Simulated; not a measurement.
KNi2S2:

```
Ni K S
1.0
    -1.89550    1.89550    6.41450
     1.89550   -1.89550    6.41450
     1.89550    1.89550   -6.41450
Ni K S
2 1 2
Direct
  0.25000 0.75000 0.50000
  0.75000 0.25000 0.50000
  0.00000 0.00000 0.00000
  0.64000 0.64000 0.00000
  0.36000 0.36000 0.00000
```

Base run:

```yaml
Program: an electronic-structure code
Functional: PBEsol
Potentials_or_basis: built-in PAW
Cutoff: "420 eV (not typed: the program's choice for these potentials)"
k_mesh: 8 × 8 × 8
Occupations: fermi-dirac, width 0.05 eV
Spin: collinear spin, ferromagnetic start
Starting_moments: "[1.5, 1.5, 0.0, 0.0, 0.0] μB"
Fixed_moment: 3 μB
```

Its results: pressure -6.6 GPa; site moments Ni +1.11; K +0.02; S +0.26 μB; largest force 1.425 eV/Å.

After a change of settings the same cell gave: pressure -8.2 GPa; site moments Ni +0.62; K +0.01; S +0.10 μB; largest force 1.781 eV/Å. Which change was it?
A. fixed moment from 3 μB to 1.5 μB; moments at the start from [1.5, 1.5, 0.0, 0.0, 0.0] to [0.75, 0.75, 0.0, 0.0, 0.0]
B. fixed moment from 3 μB to 2.5 μB; moments at the start from [1.5, 1.5, 0.0, 0.0, 0.0] to [1.25, 1.25, 0.0, 0.0, 0.0]
C. fixed moment from 3 μB to 4 μB; moments at the start from [1.5, 1.5, 0.0, 0.0, 0.0] to [2.0, 2.0, 0.0, 0.0, 0.0]

A.

Caveats: the total moment is fixed, so each spin has its own Fermi level; the PAW data sets come from PBE, with cores solved anew for the run's functional, which leaves a small shift of forces and pressure; forces of over 1 eV/Å show positions far from the minimum, so gaps and moduli don't describe the material at rest; the thresholds are loose for stress.

Timing: 7 timed runs behind this (PBEsol single point; inputs of 5 atoms) needed 23 to 33 s of wall time each (median 27 s), on one thread of Intel Xeon at 2.3 GHz. Launch command: `dft run input.yaml --threads 1 --pin off --max-ram 3584MiB --backend cpu --events-out ev --progress --plain --runs-dir out`. The hosts were shared, and the program was a development build.
